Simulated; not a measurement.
Si (Fd-3m) from a database structure, relaxed with r2SCAN, was run under altered settings. All numbers are computed, without spin polarisation but where a row says otherwise.

```xyz
2
Lattice="0.0000 2.7221 2.7221 2.7221 0.0000 2.7221 2.7221 2.7221 0.0000" Properties=species:S:1:pos:R:3 pbc="T T T"
Si    1.3611    1.3611    1.3611
Si    0.0000    0.0000    0.0000
```

The base run's other keys:
```yaml
kpoints:
  mp_grid: { grid: [4, 4, 4] }
hamiltonian:
  xc: hse06
scf:
  occupations: { method: fixed }
  n_extra_bands: 4
```

It takes 10 iterations with 749 plane waves at 420 eV and 8 k points, and leaves a mean stress of +0.36 GPa. The gap over this mesh is 1.327 eV. It ran on 4 threads of AMD EPYC 7R43 64-Core Processor (Zen 3), on a shared host.

Outcomes, with energy and stress as changes against the base:
```csv
setting,outcome,ΔF (meV/atom),Δ mean stress (GPa),gap on the mesh (eV),iterations,wall time
"PBE hybrid, exx coeff 0.15, unscreened",converged,–,+0.5,1.480,10,3.7 s
"PBE hybrid, exx coeff 0.5, omega 0.3 1/Å",converged,–,-1.1,1.657,13,4.2 s
hamiltonian.xc: lc_wpbe,converged,–,-3.0,5.667,12,4.8 s
"PBE hybrid, exx coeff -0.2, unscreened",refused,–,–,–,–,0.08 s
scf.n_extra_bands: 24,converged,0.0,0.0,1.327,10,4.2 s
```
A dash marks a value that wasn't obtained or can't be compared. Stress is positive in compression. The base took 3.2 s.

- PBE hybrid, exx coeff 0.15, unscreened. That is 15 % exact exchange, at all ranges, against HSE06's 25 % screened at 0.208 1/Å. The mean stress moves by +0.5 GPa and the gap on the mesh by +0.152 eV (to 1.480). Totals of different functionals aren't comparable.
- PBE hybrid, exx coeff 0.5, omega 0.3 1/Å. That is 50 % exact exchange, screened with ω = 0.3 1/Å, against HSE06's 25 % screened at 0.208 1/Å. The mean stress moves by -1.1 GPa and the gap on the mesh by +0.329 eV (to 1.657). Totals of different functionals aren't comparable.
- hamiltonian.xc: lc_wpbe. The mean stress moves by -3.0 GPa and the gap on the mesh by +4.339 eV (to 5.667). It's another functional on the same cell, so totals aren't comparable.
- PBE hybrid, exx coeff -0.2, unscreened. The input is refused before any iteration. Error: invalid value for `hamiltonian.xc.exx.coeff`: must be finite and in (0, 1]; got -0.2

Within 1 meV an atom, 0.1 GPa and 0.005 eV of the base stay: scf.n_extra_bands: 24.

The program warns that its thresholds are loose for a hybrid's stress.

The meshes of the hybrids are coarse, so their gaps aren't converged to the digits shown.
